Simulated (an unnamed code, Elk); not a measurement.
ThSb (Fm-3m): two all-electron programs compared

```yaml
crystal:
  lattice:
    - [0.00000, 3.15900, 3.15900]
    - [3.15900, 0.00000, 3.15900]
    - [3.15900, 3.15900, 0.00000]
  atoms:
    - { symbol: Th, position: [0.00000, 0.00000, 0.00000] }
    - { symbol: Sb, position: [0.50000, 0.50000, 0.50000] }
```

Cell and positions are as listed in the database, not relaxed. Both programs use LDA, scalar-relativistic bands, a 8×8×8 mesh for the density and a 12×12×12 mesh for the levels. Elk 11.2.3 with local patches: APW+lo, RKmax 7.5, extra and conduction local orbitals on the fine mesh. The unnamed code: LAPW with a basis error target of 1 meV/atom.

How do the interband spectra along x compare, as means of ε₂ over windows of 3 eV (independent particles; Gaussian lines of σ = 0.15 eV in the unnamed code, Lorentzian lines of half width 0.14 eV in Elk)?

```
window (eV)    Elk  unnamed  unnamed/Elk
     3 to 6  12.03   12.71        1.06
     6 to 9   3.32    3.07        0.92
    9 to 12   1.19    1.13        0.95
   12 to 15   0.69    0.66        0.95
   15 to 18   0.28    0.22        0.78
   18 to 21   1.28    1.31        1.02
   21 to 24   1.16    1.21        1.05
```

Lorentzian tails move some weight between windows, most of all next to a gap or a strong peak.

And the Drude plasma energy along x?

Elk's sum at the mesh points (smearing 0.14 eV) gives 4.46 eV, the unnamed code's at the mesh points (smearing 0.027 eV) 3.20 eV, and a sum over the unnamed code's slopes with each state quadratic over its cell 4.82 eV. Sums at mesh points hang on mesh and smearing, so their spread is mostly sampling and not basis.

Caveats: no spin-orbit coupling on heavy atoms; these sums move with the mesh, by several per cent and more for small sheets.

Wall time with 2 atoms in the input: LDA band structure in the unnamed code, 1.9 min, on one thread of Arm Neoverse V1. The hosts were shared with other jobs. The unnamed code was a development build.
